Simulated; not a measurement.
## Vacancy hop by nudged elastic band: PtPb

Launch command:

```bash
dft run input.yaml --threads 4 --pin off --max-ram 8192MiB --backend cpu --events-out ev --progress --plain --runs-dir out
```

Input:

```yaml
crystal:
  lattice:
    - [8.603064, 0.0, 0.0]
    - [-4.301532, 7.450476, 0.0]
    - [0.0, 0.0, 5.522155]
  atoms:
    - { symbol: Pt, position: [0.16795503, 0.33566983, 0.25223164] }
    - { symbol: Pt, position: [0.33153016, 0.16559567, 0.75124914] }
    - { symbol: Pb, position: [-0.00137118, -0.0051197, 0.0033459] }
    - { symbol: Pb, position: [-0.0011173, -0.00107536, 0.49404412] }
    - { symbol: Pt, position: [0.16609706, 0.83381821, 0.24848127] }
    - { symbol: Pt, position: [0.33494544, 0.66197514, 0.7472994] }
    - { symbol: Pb, position: [-0.00546014, 0.49580423, -0.00251815] }
    - { symbol: Pb, position: [0.0009072, 0.49675959, 0.4977198] }
    - { symbol: Pt, position: [0.66974377, 0.33593384, 0.25620429] }
    - { symbol: Pt, position: [0.83168204, 0.16377667, 0.75231391] }
    - { symbol: Pb, position: [0.50048774, -0.00337428, 0.0003755] }
    - { symbol: Pb, position: [0.49679879, 0.00144376, 0.49783602] }
    - { symbol: Pt, position: [0.83090874, 0.66677728, 0.74550869] }
    - { symbol: Pb, position: [0.50234988, 0.50296079, 0.00171524] }
    - { symbol: Pb, position: [0.50139573, 0.49888621, 0.49687789] }
kpoints:
  mp_grid: { grid: [2, 2, 3] }
magnetization:
  spin_polarized: false
scf:
  occupations: { method: cold, width: 0.15 }
hamiltonian:
  pseudopotentials: { kind: paw }
  xc: pbe
basis:
  ecutwfc: 420
neb:
  images: 3
  relax_end_points: true
  climbing: true
  f_tol: 0.05
  max_iterations: 40
  order_check: false
  final_atoms:
    - { symbol: Pt, position: [0.16795503, 0.33566983, 0.25223164] }
    - { symbol: Pt, position: [0.33153016, 0.16559567, 0.75124914] }
    - { symbol: Pb, position: [-0.00137118, -0.0051197, 0.0033459] }
    - { symbol: Pb, position: [-0.0011173, -0.00107536, 0.49404412] }
    - { symbol: Pt, position: [0.16609706, 0.83381821, 0.24848127] }
    - { symbol: Pt, position: [0.33494544, 0.66197514, 0.7472994] }
    - { symbol: Pb, position: [-0.00546014, 0.49580423, -0.00251815] }
    - { symbol: Pb, position: [0.0009072, 0.49675959, 0.4977198] }
    - { symbol: Pt, position: [0.66974377, 0.33593384, 0.25620429] }
    - { symbol: Pt, position: [0.66857449, -0.16170934, 1.25036566] }
    - { symbol: Pb, position: [0.50048774, -0.00337428, 0.0003755] }
    - { symbol: Pb, position: [0.49679879, 0.00144376, 0.49783602] }
    - { symbol: Pt, position: [0.83090874, 0.66677728, 0.74550869] }
    - { symbol: Pb, position: [0.50234988, 0.50296079, 0.00171524] }
    - { symbol: Pb, position: [0.50139573, 0.49888621, 0.49687789] }
```

Origin of the cell: a database entry, scaled a little.

The cell is 2×2×1 cells of PtPb with one Pt taken out; atom 10 (Pt) hops into the empty site, 3.67 Å away before the end points are relaxed. All atoms were shaken by about 0.02 Å first.

Output (shortened):

```
SCF iter   1: F=—  HF=-182906.425585 eV  Δρ=4.29e-3  dr2=8.99e-2  defer=16
SCF iter   2: F=—  HF=-182906.418647 eV  S|Δr|=    0.00e0  Δρ=2.13e-3  dr2=2.07e-2  defer=20
SCF iter   3: F=—  HF=-182906.415438 eV  S|Δr|=    0.00e0  Δρ=8.12e-4  dr2=6.14e-3  defer=20
[… 3 lines left out …]
SCF iter   7: F=—  HF=-182906.413447 eV  S|Δr|=    0.00e0  Δρ=1.56e-5  dr2=2.05e-6  defer=20
SCF iter   8: F=—  HF=-182906.413447 eV  S|Δr|=    0.00e0  Δρ=5.97e-6  dr2=2.44e-7  defer=20
SCF iter   9: F=-182906.413447 eV  HF=-182906.413447 eV  S|Δr|=    0.00e0  Δρ=1.79e-6  dr2=2.63e-8
Error: Image 4 of the NEB, an end point, was to be relaxed (`neb.relax_end_points`), and it reached no minimum within its limit of steps. Relax that end point by itself, and run the band from […]
  atom  14  Pb    -0.023095    -0.017620     0.009748
  atom  15  Pb    -0.025839     0.015381     0.004028
  max |Σ_I F_I| component: 1.83e-5 eV/Å
  k-point 0: bands = ["-83.7730", "-83.7361", "-83.6976", "-83.6796", "-83.6455", "-83.5823", "-83.5245", "-38.0922", "-38.0720", "-38.0477", "-38.0343", "-38.0205", "-38.0001", "-37.9822", " […]
  k-point 1: bands = ["-83.7730", "-83.7361", "-83.6976", "-83.6796", "-83.6455", "-83.5823", "-83.5245", "-38.0923", "-38.0720", "-38.0477", "-38.0344", "-38.0206", "-38.0003", "-37.9822", " […]
  k-point 2: bands = ["-83.7730", "-83.7361", "-83.6976", "-83.6796", "-83.6455", "-83.5823", "-83.5245", "-38.0921", "-38.0719", "-38.0480", "-38.0359", "-38.0202", "-37.9966", "-37.9851", " […]
  k-point 7: bands = ["-83.7730", "-83.7361", "-83.6976", "-83.6796", "-83.6455", "-83.5823", "-83.5245", "-38.0922", "-38.0721", "-38.0478", "-38.0341", "-38.0210", "-38.0004", "-37.9815", " […]
Error: Image 4 of the NEB, an end point, was to be relaxed (`neb.relax_end_points`), and it reached no minimum within its limit of steps. Relax that end point by itself, and run the band from […]
```

The calculation stopped without meeting its thresholds.

Caveats: no moments, though an odd count or open d shells may carry them; no spin-orbit coupling, though heavy elements are present; the k mesh is coarse if the cell is a metal; a small cell with a neutral vacancy and no spin, whose shape can make like sites unlike; the cell is held at a rescaled volume, and strain moves barriers; the hop was drawn among near neighbours and need not be the easiest path; few images and a loose tolerance, and neither the top nor the ends were tested for their order.

Time: 13 min on 4 threads of Arm Neoverse V1, with other jobs on the host, peak memory 1.5 GiB, from the program's own first density.
